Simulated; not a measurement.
Level of theory: DFT LDA, scalar-relativistic, plane waves, PAW.

Settings: cutoff 420 eV, Γ-centred mesh 9×9×9 on the computed 6-atom cell, Gaussian smearing of 0.02 eV; no spin polarisation.

Structure with the computed forces (eV/Å) in the last three columns:

```xyz
6
Lattice="1.7547 1.0131 9.8000 -1.7547 1.0131 9.8000 0.0000 -2.0261 9.8000" Properties=species:S:1:pos:R:3:forces:R:3 pbc="T T T" pressure_GPa=6.79
Hf    0.0000    0.0000    6.1514    0.0000    0.0000    0.7930
Hf    0.0000    0.0000   23.2486    0.0000    0.0000   -0.7930
Br    0.0000    0.0000   11.5248    0.0000    0.0000   -0.3700
Br    0.0000    0.0000   17.8751    0.0000    0.0000    0.3700
N     0.0000    0.0000    4.0640    0.0000    0.0000   -0.2170
N     0.0000    0.0000   25.3360    0.0000    0.0000    0.2170
```

Stress tensor (GPa, compression positive):

```
6.97 0.00 0.00
0.00 6.97 0.00
0.00 0.00 6.42
```

Spin–orbit coupling is left out, which can shift energies with elements as heavy as these. The cell holds layers, and where no dispersion correction was added their binding is poorly described.

Run time: the LDA single point behind this (6 atoms in its input) took 23 s of wall time on one thread (processor not recorded). The program was a development build.
